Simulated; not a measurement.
# NaF with Se replacing F: Gradients around a point defect

Defect: Se replacing F, cell charge -1, 54 atoms; a supercell of NaF (rock salt type, Fm-3m) built from a computed structure from the Materials Project (it need not be an observed phase), with the ions relaxed around the defect (PBE).

```cif
data_Na27SeF26
_symmetry_space_group_name_H-M 'Fm-3m'
_symmetry_Int_Tables_number 225
_cell_length_a 13.7154
_cell_length_b 13.7154
_cell_length_c 13.7154
_cell_angle_alpha 90.000
_cell_angle_beta 90.000
_cell_angle_gamma 90.000
loop_
_atom_site_label
_atom_site_type_symbol
_atom_site_symmetry_multiplicity
_atom_site_Wyckoff_symbol
_atom_site_fract_x
_atom_site_fract_y
_atom_site_fract_z
Na1 Na 32 f 0.3349 0.8349 0.8349
Na2 Na 24 e 0.5000 0.0000 0.8174
Na6 Na 48 h 0.8338 0.1662 0.0000
Na27 Na 4 a 0.0000 0.5000 0.5000
Se Se 4 b 0.5000 0.0000 0.0000
F29 F 48 i 0.6731 0.1731 0.0000
F32 F 32 f 0.8338 0.1662 0.1662
F42 F 24 e 0.0000 0.5000 0.3394
```

One atom of each set is listed; the run and its k-mesh use a cell of 54 atoms with edges of 9.70, 9.70, 9.70 Å.

The numbers come from a DFT calculation (PBE, plane waves and PAW, scalar-relativistic, 420 eV cutoff, Γ-centred 3×3×3 k-points, Fermi–Dirac smearing 0.01 eV, cell charge -1).

C_Q = eQV_zz/h, which is 24.18 MHz for Q = 1 b and V_zz = 10²¹ V/m²; η = (V_xx − V_yy)/V_zz.

Moments used: Q(23Na) = 104.0 mb. A dash for C_Q marks nuclei without such a moment.

(1) What gradients do the nuclei at and around the defect feel?

## Answers

(1) The run is not spin-polarised.

```csv
site,atoms alike,distance (Å),V_zz (10²¹ V/m²),η,C_Q (MHz)
Se,1,0.00,0.00,–,–
Na2,6,2.50,-2.09,0.00,-5.25
F29,12,3.36,-1.97,0.41,–
Na1,8,3.92,0.14,0.00,0.346
F42,6,4.66,-0.60,0.00,–
Na6,12,5.11,-0.51,0.14,-1.28
F32,8,5.60,0.31,0.00,–
Na27,1,6.86,0.00,–,0
```

In the pure host every site is cubic and has no gradient, so all of these come from the defect and its images.

The impurity has 6 Na at 2.50 Å.

The defect repeats with the cell of 54 atoms, so it feels its images. Na6, F32 and Na27 lie about as near to a second image as to the first, so V_zz and η there (zeros too) aren't those beside a lone defect. The relaxation keeps the site symmetry m-3m of the start, so the impurity can't leave its site; a start off the site could end lower. A uniform background compensates the cell's charge. The cell keeps the host's lattice, and with the defect in it the PBE pressure is 7 GPa (in a charged cell this depends on the convention for the mean potential).

Timing: the run behind this (54 atoms in its input) took 3 min (wall time) on one thread of AMD EPYC 7R32 (Zen 2). The command was `dft run input.yaml --threads 1 --pin off --max-ram 3072MiB --backend cpu --events-out ev --progress --plain --runs-dir out`. The machine was shared, and the program was a development build.
